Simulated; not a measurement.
**TiPd at several levels of theory**

One geometry, relaxed with PBE, and single points on it; plane waves with PAW potentials, scalar-relativistic unless the row names spin-orbit coupling. No spin polarisation. Meshes are on the primitive cell of 2 atoms. Gaps are the least over mesh and band path; pressure is positive in compression. Smearing is Gaussian, 0.10 eV.

Space group Pm-3m (No. 221). a = 3.176 Å, b = 3.176 Å, c = 3.176 Å, α = 90.00°, β = 90.00°, γ = 90.00°
```
atom site symmetry x y z
  Ti    1b m-3m  0.5000  0.5000  0.5000
  Pd    1a m-3m  0.0000  0.0000  0.0000
```

```tsv
level	cutoff (eV)	k mesh	gap (eV)	pressure (GPa)	rough cost with bands (core-min)
PBE	420	14×14×14	0	0.0	0.26
r2SCAN	500	14×14×14	0	-3.1	0.3
PBE with spin-orbit coupling	420	14×14×14	0	0.0	0.4
LDA	420	14×14×14	0	-11.1	0.25
```

Hardware for the timed runs behind this: one thread of Arm Neoverse V1 or Intel Xeon Platinum 8488C (Sapphire Rapids). The hosts were shared, and the program was a development build.
